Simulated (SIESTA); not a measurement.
## TiPd under changes of volume

One of the cells (16.079 Å³/atom); the others are scaled copies at fixed shape and fractional positions:

```
Pd Ti
1.0
     3.18000    0.00000    0.00000
     0.00000    3.18000    0.00000
     0.00000    0.00000    3.18000
Pd Ti
1 1
Direct
  0.00000 0.00000 0.00000
  0.50000 0.50000 0.50000
```

| Property | Result |
| --- | --- |
| Program | SIESTA 5.4.2 |
| Functional | LDA |
| Potentials or basis | PseudoDojo 0.4 standard (LDA files) |
| Basis | DZP (energy shift 0.003 Ry; two zetas on semicore shells) |
| Grid cutoff | 800 Ry |
| Energy shift | 0.003 Ry |
| k mesh | 8 × 8 × 8 |
| Occupations | fermi-dirac, width 0.05 eV |
| Spin | no spin polarisation |

| volume (Å³/atom) | energy over the lowest point (meV/atom) | pressure (GPa) |
| --- | --- | --- |
| 15.114 | 0.00 | -1.8 |
| 15.436 | 7.23 | -5.3 |
| 15.757 | ? | ? |
| 16.079 | 41.34 | -11.4 |
| 16.400 | 66.84 | -13.9 |
| 16.722 | 96.99 | -16.1 |
| 17.043 | 131.39 | -18.0 |

Task: What does the run at 15.757 Å³/atom give?

Result: Energy over the lowest point 21.19 meV/atom; pressure -8.6 GPa.

Worked out: A Birch-Murnaghan fit of order 3 (a polynomial in V^(-2/3)) to the other rows has its minimum at 14.97 Å³/atom, just outside them, with B0 = V·E''(V) = 189 GPa and B' = 4.6. It gives 21.25 meV/atom at 15.757 Å³/atom, against the run's 21.19, and -dE/dV = -8.6 GPa, against -8.6.

Energies are extrapolated to zero smearing.

Caveats: the basis of atomic orbitals isn't converged, which shifts pressures, moduli and gaps.

Cost: 7 timed runs behind this (LDA single point; inputs of 2 atoms) needed 75 to 93 s of wall time each (median 84 s), on one thread of Arm Neoverse V1. Launch command of the longest: `siesta < TiPd.fdf > TiPd.out 2>&1`. The hosts were shared with other jobs, which can slow a run.
